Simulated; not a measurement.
# TiSe (P6_3/mmc): a series of runs

Aim: see how the results for TiSe move with the level of theory and the settings. Levels: PBE, PBE+D3(BJ). Tasks: relaxation of cell and atoms.

All numbers are computed with an electronic-structure code; they aren't measurements. Logs are shortened: lines on timing, memory, paths and dates and some standing lists are left out, and cuts for length are marked.

## (1) The crystal as given

It takes space group P6_3/mmc (No. 194, hexagonal). The conventional cell has a = 3.559 Å, b = 3.559 Å, c = 6.220 Å, α = 90.00°, β = 90.00°, γ = 120.00°. Se (site symmetry -6m2) is surrounded by 6 Ti at 2.58 Å. Ti (site symmetry -3m) has 6 Se at 2.58 Å as nearest neighbours.

## (2) Relaxation of cell and atoms, PBE

input.yaml reads:

```yaml
crystal:
  lattice:
    - [3.559, 0.0, 0.0]
    - [-1.7795, 3.0821844121, 0.0]
    - [0.0, 0.0, 6.22]
  atoms:
    - { symbol: Se, position: [0.6666666667, 0.3333333333, 0.75] }
    - { symbol: Se, position: [0.3333333333, 0.6666666667, 0.25] }
    - { symbol: Ti, position: [0.0, 0.0, 0.5] }
    - { symbol: Ti, position: [0.0, 0.0, 0.0] }
hamiltonian:
  xc: pbe
  pseudopotentials: { kind: paw }
kpoints:
  mp_grid: { grid: [9, 9, 5] }
scf:
  occupations: { method: fermi_dirac, width: 0.05 }
output:
  forces: true
  stress: true
  eigenvalues: true
relax:
  f_tol: 0.01
  max_steps: 40
  cell: { stress_tol: 0.05 }
```

Potentials or basis: built-in PAW.

Launch:

```sh
$ dft run input.yaml --threads 2 --pin off --max-ram 5632MiB --backend cpu --events-out ev --progress --plain --runs-dir out
```

Standard output:

```text
Warning: RAYON_NUM_THREADS=2 ignored (pool sized by the plan → 2); use --threads N
Engine: dft, aarch64-unknown-linux-gnu
Pseudopotentials: kind: paw
Pseudopotential: Se, paw, valence charge 16, recommended cutoff 420 eV (normal), Se.paw
Pseudopotential: Ti, paw, valence charge 12, recommended cutoff 420 eV (normal), Ti.paw
Functional definition: PBE
  parameter kappa = 0.804
  parameter beta = 0.06672455060314922
  exchange = pbe_x(kappa = kappa, mu = beta*pi^2/3)
  correlation = pbe_c(beta = beta)
Crystal: 4 atoms, lattice volume = 68.230 Å³
Basis set: ecut = 420 eV, 1299 PW (Γ), exchange–correlation on 48×48×90 points (8 copies of the dense FFT grid, shifted against one another)
Bands: 34, of which v1, the nominal top of the filled ones, is band 28 counted from 1 (27 counted from 0)
Symmetry: 24 space group operations
Space group: P63/mmc (ITA 194), of the structure as read, at distance tolerance 4.1e-5 Å
k-points: 36 of 405
Non-local potential: Se, projectors of the file, l = 0: 2, l = 1: 2, l = 2: 3, l = 3: 1
Non-local potential: Ti, projectors of the file, l = 0: 3, l = 1: 2, l = 2: 3, l = 3: 1
PAW form: soft (Blöchl's): semilocal exchange-correlation on the pseudo side does not see the compensation charge
PAW one-centre angular grid: Se, 590 points (default); XC on 64 Gauss nodes
PAW one-centre angular grid: Ti, 590 points (default); XC on 64 Gauss nodes
Initial density: superposition of atomic densities (neutral atoms: chi_scale 0, normalization atom), corrected by the library's trained network
Initial wavefunctions: pseudopotential atomic-orbital guess
Functional: x = pbe(κ = 0.804, μ = 0.2195149727645171), c = pbe(β = 0.06672455060314922)
SCF iter   1: F=—  HF=-15941.642361 eV  |F-HF|=—  |Δ(HF+E_count)|=         —  Δρ=2.59e-3  dr2=2.60e-3  ethr=1.77e-3  ⟨swp⟩=5.5  Hψ=4602  notcnv=0
preconditioner: auto → Kerker (q_TF=auto, 2.640 Å⁻¹)  [metal: Δε(μ)=0.038 eV  Ē_g=7.297 eV  σ=0.050 eV  W_gap=0.19  n_scr=22 (ndim 8)  ℏωp=20.1 eV  f_vac=0.000  D(μ)=4.13/eV (n_scr^D=36)]
SCF iter   2: F=—  HF=-15941.641956 eV  |F-HF|=—  |Δ(HF+E_count)|=   4.05e-4  Δρ=1.45e-3  dr2=8.27e-4  ethr=4.65e-6  ⟨swp⟩=2.3  Hψ=2316  notcnv=0
SCF iter   3: F=—  HF=-15941.642102 eV  |F-HF|=—  |Δ(HF+E_count)|=   1.45e-4  Δρ=3.40e-4  dr2=8.37e-5  ethr=1.48e-6  ⟨swp⟩=2.1  Hψ=2140  notcnv=0
SCF iter   4: F=—  HF=-15941.642092 eV  |F-HF|=—  |Δ(HF+E_count)|=   9.34e-6  Δρ=1.56e-4  dr2=2.25e-5  ethr=1.49e-7  ⟨swp⟩=2.0  Hψ=2145  notcnv=0
SCF iter   5: F=—  HF=-15941.642093 eV  |F-HF|=—  |Δ(HF+E_count)|=   5.74e-7  Δρ=5.68e-5  dr2=2.22e-6  ethr=4.02e-8  ⟨swp⟩=2.0  Hψ=1420  notcnv=0
SCF iter   6: F=—  HF=-15941.642093 eV  |F-HF|=—  |Δ(HF+E_count)|=   5.67e-7  Δρ=1.63e-5  dr2=1.75e-7  ethr=3.97e-9  ⟨swp⟩=2.0  Hψ=2132  notcnv=0
SCF iter   7: F=-15941.642093 eV  HF=-15941.642093 eV  |F-HF|=1.03e-9  |Δ(HF+E_count)|=   8.21e-8  Δρ=4.43e-6  dr2=1.06e-8  ethr=1.79e-10  ⟨swp⟩=4.0  Hψ=4009  notcnv=0
SCF 1 converged in 7 iterations: F = -15941.642093 eV  dr2 = 1.06e-8
relax step   1: F+E_penalty+E_count = -15941.64209340 eV  Δ(F+E_penalty+E_count) = +0.000e0 eV  max|allowed force component| = 1.561e-17 eV/Å  Δτ_max = 0.0000 Å  P = +4.597 GPa  Ω = 68.230 Å³  (7 SCF iters, dr2 threshold 1.00e-7 eV, accepted)
Crystal: 4 atoms, lattice volume = 70.282 Å³
Basis set: ecut = 420 eV, 1359 PW (Γ), exchange–correlation on 48×48×90 points (8 copies of the dense FFT grid, shifted against one another)
Initial density: handed on by an earlier stage of this run
Initial wavefunctions: those handed on with the density
iter 1 solved again at ethr=1.00e-4 eV; its pass at ethr=3.10e-3 eV (dr2=5.61e-2 eV) is discarded
SCF iter   1: F=—  HF=-15941.823483 eV  |F-HF|=—  |Δ(HF+E_count)|=         —  Δρ=7.43e-3  dr2=5.62e-2  ethr=1.00e-4  ⟨swp⟩=2.0  Hψ=6480  notcnv=0
preconditioner: auto → Kerker (q_TF=auto, 2.627 Å⁻¹)  [metal: Δε(μ)=0.020 eV  Ē_g=7.157 eV  σ=0.050 eV  W_gap=0.10  n_scr=22 (ndim 8)  ℏωp=19.8 eV  f_vac=0.000  D(μ)=3.51/eV (n_scr^D=36)]
[... 72 lines left out ...]
iter 1 solved again at ethr=2.89e-8 eV; its pass at ethr=3.10e-3 eV (dr2=1.62e-5 eV) is discarded
SCF iter   1: F=—  HF=-15941.883674 eV  |F-HF|=—  |Δ(HF+E_count)|=         —  Δρ=1.21e-6  dr2=4.27e-10  ethr=2.89e-8  ⟨swp⟩=3.1  Hψ=7329  notcnv=0
eigensolver tolerance schedule: the retry pair's looser diagonalisation over-reported the residual by 37943.91 of it (diagonalisation noise at 0.55 of the residual, at the tolerance the schedule requests for it); recorded, not acted on — ethr = c·dr2/N_el stays at c = 1.0e-1
preconditioner: auto → Kerker (q_TF=auto, 2.635 Å⁻¹)  [metal: Δε(μ)=0.014 eV  Ē_g=7.123 eV  σ=0.050 eV  W_gap=0.07  n_scr=22 (ndim 8)  ℏωp=20.0 eV  f_vac=0.000  D(μ)=2.74/eV (n_scr^D=22)]
SCF iter   2: F=—  HF=-15941.883627 eV  |F-HF|=—  |Δ(HF+E_count)|=   4.65e-5  Δρ=5.05e-7  dr2=7.01e-11  ethr=1.00e-12  ⟨swp⟩=3.0  Hψ=3123  notcnv=0
iter 3 did not close the SCF: its close was put off for the readings that it lacked (scf_convergence_deferred on its scf_iter line)
SCF iter   3: F=-15941.883627 eV  HF=-15941.883627 eV  |F-HF|=1.46e-11  |Δ(HF+E_count)|=  4.73e-11  Δρ=2.63e-7  dr2=2.54e-11  ethr=1.00e-12  ⟨swp⟩=2.0  Hψ=1584  notcnv=0
iter 4 did not close the SCF: its close was put off for the readings that it lacked (scf_convergence_deferred on its scf_iter line)
SCF iter   4: F=-15941.883627 eV  HF=-15941.883627 eV  |F-HF|=1.09e-11  |Δ(HF+E_count)|=  1.27e-11  Δρ=1.16e-7  dr2=6.58e-12  ethr=1.00e-12  ⟨swp⟩=1.0  Hψ=1224  notcnv=0
iter 5 did not close the SCF: its close was put off for the readings that it lacked (scf_convergence_deferred on its scf_iter line)
SCF iter   5: F=-15941.883627 eV  HF=-15941.883627 eV  |F-HF|=1.82e-12  |Δ(HF+E_count)|=  9.09e-12  Δρ=3.07e-8  dr2=5.56e-13  ethr=1.00e-12  ⟨swp⟩=1.0  Hψ=1224  notcnv=0
iter 6 did not close the SCF: its close was put off for the readings that it lacked (scf_convergence_deferred on its scf_iter line)
SCF iter   6: F=-15941.883627 eV  HF=-15941.883627 eV  |F-HF|=3.64e-12  |Δ(HF+E_count)|=  5.46e-12  Δρ=1.49e-8  dr2=9.31e-14  ethr=1.00e-12  ⟨swp⟩=1.0  Hψ=1224  notcnv=0
SCF iter   7: F=-15941.883627 eV  HF=-15941.883627 eV  |F-HF|=3.64e-12  |Δ(HF+E_count)|=  7.28e-12  Δρ=6.79e-9  dr2=1.45e-14  ethr=1.00e-12  ⟨swp⟩=1.8  Hψ=2807  notcnv=0
SCF 8 converged in 7 iterations: F = -15941.883627 eV  dr2 = 1.45e-14
relax step   8: F+E_penalty+E_count = -15941.88362733 eV  Δ(F+E_penalty+E_count) = -2.313e-6 eV  max|allowed force component| = 3.759e-17 eV/Å  Δτ_max = 0.0000 Å  P = +0.002 GPa  Ω = 69.010 Å³  stress off target by 4.31e-3 GPa  SCF on the basis re-selected at this cell (its energy is not comparable with the rows above)  (7 SCF iters)
basis re-selected at this cell: Δ(F+E_penalty+E_count) = -2.313e-6 eV, ΔP = -0.000 GPa vs the last step (what re-selecting the basis moved, of the pressure what is left beyond the Pulay correction that the steps carried, after the strain that the cell walked since its last selection, with what the two solves' SCF thresholds leave and, on support functions, any second-order correction that the steps lacked; it is no measure of the basis error at this ecutwfc). This SCF's stress stands 4.31e-3 GPa from its target on what of the cell is left free (relax.cell.stress_tol is 5.00e-2 GPa) and its largest allowed force component is 3.76e-17 eV/Å (relax.f_tol is 1.00e-2 eV/Å): within both
SCF converged after 7 iterations
Free energy (F): -15941.883627 eV
Harris-Foulkes:  -15941.883627 eV  (|F-HF|=3.64e-12)
Internal energy: -15941.861691 eV  (E = F + TS)
E sigma→0 (E₀):  -15941.872659 eV
Entropy (-TS):   -0.021936 eV (-5.484 meV/atom)
Fermi energy:    14.364484 eV
--- Per-component energies (eV) ---
  E_band       = -918.972959
  E_kinetic    = 788.177874
  E_local      = -5709.010121  (includes V_loc(G=0)·N_el)
  E_nonlocal   = -1172.667777
  E_hartree    = 2762.860999
  E_xc         = -406.701471
  E_vxc        = -445.093739  (∫ρ·V_xc dr)
  E_paw        = -5919.530957  (= ΣΔE_a)
  E_vpaw       = 93.899800  (= ΣTr[D̂ρ^β])
  E_aug_tail   = -0.000998  (compensation charges beyond the density's cutoff)
  E_ewald      = -6284.989241
  E_smearing   = -0.021936  (= −TS)
  E_closure    = 0.000000  (closes the sum)
  Σ components = -15941.883627   (vs F -15941.883627, Δ=0.00e0)
--- Forces (eV/Å), atoms counted from 1 ---
  atom   1  Se     0.00000000    -0.00000000     0.00000000
  atom   2  Se    -0.00000000     0.00000000    -0.00000000
  atom   3  Ti     0.00000000    -0.00000000     0.00000000
  atom   4  Ti     0.00000000     0.00000000     0.00000000
  max |Σ_I F_I| component: 6.94e-18 eV/Å
--- Stress (GPa, compression-positive) ---
        0.000507       0.000000      -0.000000
       -0.000000       0.000507      -0.000000
       -0.000000      -0.000000       0.004315
  P = ⅓ Tr σ = 0.0018 GPa (0.018 kbar)
--- Band table (eV; the first three rows and the last of 36) ---
  k-point 0: bands = ["-42.9983", "-42.9914", "-34.3334", "-34.3334", "-34.3333", "-34.3333", "-34.3300", "-34.3297", "-34.3160", "-34.3160", "-34.3159", "-34.3159", "-19.3977", "-19.2895", "-19.2250", "-19.2250", "-19.2157", "-19.2157", "-1.2906", "-0.2571", "6.8685", "11.1786", "11.1786", "11.3395", "12.4338", "13.4269", "13.4269", "14.1826", "14.1826", "14.4010", "14.4010", "15.4241", "15.4241", "15.7143"]
  k-point 1: bands = ["-42.9976", "-42.9921", "-34.3334", "-34.3334", "-34.3333", "-34.3333", "-34.3300", "-34.3297", "-34.3160", "-34.3160", "-34.3159", "-34.3159", "-19.3875", "-19.2999", "-19.2241", "-19.2241", "-19.2166", "-19.2166", "-1.2077", "-0.3770", "7.1690", "10.4512", "11.2907", "11.2907", "12.8559", "12.8559", "13.1031", "14.4642", "14.4642", "14.7118", "14.7118", "15.4008", "15.4895", "15.4895"]
  k-point 2: bands = ["-42.9959", "-42.9938", "-34.3334", "-34.3334", "-34.3333", "-34.3333", "-34.3299", "-34.3298", "-34.3160", "-34.3160", "-34.3159", "-34.3159", "-19.3606", "-19.3272", "-19.2218", "-19.2218", "-19.2189", "-19.2189", "-0.9783", "-0.6642", "7.9890", "9.1531", "11.6224", "11.6224", "12.1577", "12.1577", "13.9355", "14.6338", "14.6338", "14.7163", "14.8305", "14.8305", "16.1658", "16.1658"]
  k-point 35: bands = ["-42.9830", "-42.9811", "-34.3342", "-34.3342", "-34.3338", "-34.3334", "-34.3284", "-34.3284", "-34.3144", "-34.3143", "-34.3142", "-34.3142", "-19.3265", "-19.3085", "-19.3085", "-19.3030", "-19.3030", "-19.2981", "0.5936", "0.5936", "8.4619", "8.4619", "8.5571", "9.0401", "9.6452", "9.6452", "13.9686", "13.9686", "15.5551", "15.6515", "15.6515", "15.7715", "16.1473", "16.1473"]
--- Relaxed structure (6 steps of the walk, 6 accepted, 2 SCFs on fresh bases) ---
  F+E_penalty+E_count = -15941.88362733 eV   max|allowed force component| = 3.759e-17 eV/Å   (the final SCF, on the basis selected at the relaxed cell)
  cell:  # Å, volume = 69.0104 Å³
    - [3.419658084002335, -4.4906033891966255e-34, 0.0]
    - [-1.7098290420011675, 2.961510773002842, 0.0]
    - [0.0, 0.0, 6.814254856848314]
  atoms:
    - { symbol: Se, position: [0.6666666666666667, 0.3333333333333333, 0.7500000000000001] }
    - { symbol: Se, position: [0.3333333333333333, 0.6666666666666667, 0.25] }
    - { symbol: Ti, position: [2.7732520175729016e-34, 4.723867171860264e-34, 0.5] }
    - { symbol: Ti, position: [6.865047503122894e-35, 2.8037282594265373e-34, -1.4385127867040248e-34] }
```

Wall time 26 s (2 threads of Arm Neoverse V1, shared host); peak memory 0.4 GiB.

What came out:

- Free energy: -15941.8836 eV
- Relaxed volume: 17.25 Å³/atom
- Relaxed cell: a = 3.420 Å, b = 3.420 Å, c = 6.814 Å, α = 90.00°, β = 90.00°, γ = 120.00°
- Space group after relaxing (to 0.05 Å): P6_3/mmc (No. 194)
- Energy gained by relaxing: 60.4 meV/atom
- Ionic steps: 8
- Pressure after relaxing: 0.0 GPa
- Band gap on the k mesh: none (metal or under the smearing width)

The path:
```
step  energy change (eV)  largest force (eV/Å)  volume (Å³)
   1              0.0000                0.0000        68.23
   2             -0.1634                0.0000        70.28
   3             -0.2400                0.0000        69.12
   4             -0.2402                0.0000        69.03
   5             -0.2403                0.0000        68.99
   6             -0.2415                0.0000        68.99
   7             -0.2415                0.0000        69.01
   8             -0.2415                0.0000        69.01
```

Final structure:
```
Se Ti
1.0
     3.41966    0.00000    0.00000
    -1.70983    2.96151    0.00000
     0.00000    0.00000    6.81425
Se Ti
2 2
Direct
  0.66667 0.33333 0.75000
  0.33333 0.66667 0.25000
  0.00000 0.00000 0.50000
  0.00000 0.00000 0.00000
```

Caveat: the plane-wave basis is chosen anew once the cell has moved, so the energies of steps on either side of that aren't comparable. PBE usually gives volumes a little too large and moduli too small.

## (3) Relaxation of cell and atoms, PBE+D3(BJ)

Edit input.yaml of step 2 so:

```diff
@@ -13,2 +13,3 @@
   pseudopotentials: { kind: paw }
+  dispersion: d3bj
 kpoints:
```

Potentials or basis: built-in PAW.

Launch:

```sh
$ dft run input.yaml --threads 2 --pin off --max-ram 5632MiB --backend cpu --events-out ev --progress --plain --runs-dir out
```

Standard output:

```text
Warning: RAYON_NUM_THREADS=2 ignored (pool sized by the plan → 2); use --threads N
Engine: dft, aarch64-unknown-linux-gnu
Pseudopotentials: kind: paw
Pseudopotential: Se, paw, valence charge 16, recommended cutoff 420 eV (normal), Se.paw
Pseudopotential: Ti, paw, valence charge 12, recommended cutoff 420 eV (normal), Ti.paw
Functional definition: PBE
  parameter kappa = 0.804
  parameter beta = 0.06672455060314922
[... 173 lines left out ...]
  k-point 2: bands = ["-42.0791", "-42.0766", "-33.5495", "-33.5495", "-33.5495", "-33.5495", "-33.5450", "-33.5449", "-33.5331", "-33.5331", "-33.5330", "-33.5330", "-18.4769", "-18.4380", "-18.2988", "-18.2988", "-18.2955", "-18.2955", "-0.3983", "-0.0589", "8.6279", "9.8248", "12.4608", "12.4608", "13.0203", "13.0203", "14.7061", "15.4907", "15.4907", "15.5276", "15.7003", "15.7003", "17.1443", "17.1443"]
  k-point 35: bands = ["-42.0620", "-42.0598", "-33.5506", "-33.5506", "-33.5501", "-33.5496", "-33.5430", "-33.5430", "-33.5310", "-33.5308", "-33.5308", "-33.5308", "-18.4326", "-18.4074", "-18.4074", "-18.4008", "-18.4008", "-18.4003", "1.3462", "1.3462", "9.0745", "9.0745", "9.2113", "9.7164", "10.3247", "10.3247", "14.7277", "14.7277", "16.5174", "16.5866", "16.5866", "16.7276", "17.1263", "17.1263"]
--- Relaxed structure (7 steps of the walk, 7 accepted, 2 SCFs on fresh bases) ---
  F+E_penalty+E_count = -15944.16198557 eV   max|allowed force component| = 5.898e-17 eV/Å   (the final SCF, on the basis selected at the relaxed cell)
  cell:  # Å, volume = 65.8004 Å³
    - [3.353292022539264, 4.324608322280797e-34, 0.0]
    - [-1.676646011269632, 2.9040360778267034, 0.0]
    - [0.0, 0.0, 6.7570164184038175]
  atoms:
    - { symbol: Se, position: [0.6666666666666667, 0.33333333333333326, 0.7500000000000001] }
    - { symbol: Se, position: [0.33333333333333326, 0.6666666666666666, 0.25] }
    - { symbol: Ti, position: [2.9812608354208036e-34, 1.5336702753972762e-34, 0.5] }
    - { symbol: Ti, position: [2.875486839472784e-34, 1.4588174025396907e-34, 4.051864771966213e-36] }
```

It took 28 s on 2 threads of Arm Neoverse V1, shared host; peak memory 0.4 GiB.

Results:

```yaml
Free_energy: -15944.1620 eV
Relaxed_volume: 16.45 Å³/atom
Relaxed_cell: a = 3.353 Å, b = 3.353 Å, c = 6.757 Å, α = 90.00°, β = 90.00°, γ = 120.00°
Space_group_after_relaxing_to_0.05_Å: P6_3/mmc (No. 194)
Energy_gained_by_relaxing: 66.4 meV/atom
Ionic_steps: 9
Pressure_after_relaxing: 0.0 GPa
Band_gap_on_the_k_mesh: none (metal or under the smearing width)
```

Step by step:
```csv
step,energy change (eV),largest force (eV/Å),volume (Å³)
1,0.0000,0.0000,68.23
2,-0.2005,0.0000,67.17
3,-0.2526,0.0000,64.86
4,-0.2647,0.0000,65.93
5,-0.2652,0.0000,65.90
6,-0.2653,0.0000,65.79
7,-0.2656,0.0000,65.79
8,-0.2656,0.0000,65.80
9,-0.2656,0.0000,65.80
```

Final structure:
```cif
data_structure
_symmetry_space_group_name_H-M 'P 1'
_symmetry_Int_Tables_number 1
_cell_length_a 3.3533
_cell_length_b 3.3533
_cell_length_c 6.7570
_cell_angle_alpha 90.000
_cell_angle_beta 90.000
_cell_angle_gamma 120.000
_cell_volume 65.80
loop_
_atom_site_label
_atom_site_type_symbol
_atom_site_fract_x
_atom_site_fract_y
_atom_site_fract_z
_atom_site_occupancy
Se1 Se 0.66667 0.33333 0.75000 1
Se2 Se 0.33333 0.66667 0.25000 1
Ti1 Ti 0.00000 0.00000 0.50000 1
Ti2 Ti 0.00000 0.00000 0.00000 1
```

Caveat: the plane-wave basis is chosen anew once the cell has moved, so the energies of steps on either side of that aren't comparable; pairwise dispersion overbinds metals, which lowers pressure and volume.
